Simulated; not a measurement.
Input and command of a plane-wave DFT calculation:

```yaml
crystal:
  lattice:
    - [0.0, -3.6016184091, 0.0]
    - [-3.9356826062, 0.0, -9.0301048585]
    - [13.1119820632, -2.7012138068, 6.7966723062]
  atoms:
    - { symbol: Zr, position: [0.0132906184, 0.5842498012, 0.3156125088] }
    - { symbol: Zr, position: [-0.3617093816, 0.9592498012, 0.8156125088] }
    - { symbol: Zr, position: [0.2367093816, 1.1657501988, 0.6843874912] }
    - { symbol: Zr, position: [0.6117093816, 0.7907501988, 0.1843874912] }
    - { symbol: S, position: [-0.3902468104, 1.4650032788, 0.8536624138] }
    - { symbol: S, position: [-0.0152468103, 1.0900032788, 0.3536624138] }
    - { symbol: S, position: [0.6402468103, 0.2849967213, 0.1463375862] }
    - { symbol: S, position: [0.2652468103, 0.6599967213, 0.6463375862] }
    - { symbol: S, position: [0.4528306011, 0.8517130337, 0.3962258652] }
    - { symbol: S, position: [0.0778306011, 1.2267130337, 0.8962258652] }
    - { symbol: S, position: [-0.2028306011, 0.8982869663, 0.6037741348] }
    - { symbol: S, position: [0.1721693989, 0.5232869663, 0.1037741348] }
    - { symbol: S, position: [0.4866992943, 0.4387198936, 0.3510676076] }
    - { symbol: S, position: [0.1116992943, 0.8137198936, 0.8510676076] }
    - { symbol: S, position: [-0.2366992943, 1.3112801064, 0.6489323924] }
    - { symbol: S, position: [0.1383007057, 0.9362801064, 0.1489323924] }
basis:
  ecutwfc: 420
kpoints:
  mp_grid: { grid: [7, 3, 3] }
hamiltonian:
  xc: pbesol
scf:
  occupations: { method: gaussian, width: 0.05 }
output:
  forces: true
  stress: true
  eigenvalues: true
```

```bash
dft run input.yaml --threads 2 --pin off --max-ram 5120MiB --backend cpu --events-out ev --progress --plain --runs-dir out
```

Processor: Arm Neoverse V2, 2 threads, on a host shared with other jobs.

Problem. Estimate time, memory and problem size.

Solution. About 26 s on 2 threads of Arm Neoverse V2, with other jobs on the host, peak memory 1 GiB. It solves 76 bands at 32 k points (the mesh reduced by symmetry) with about 6435 plane waves, in 10 SCF iterations.
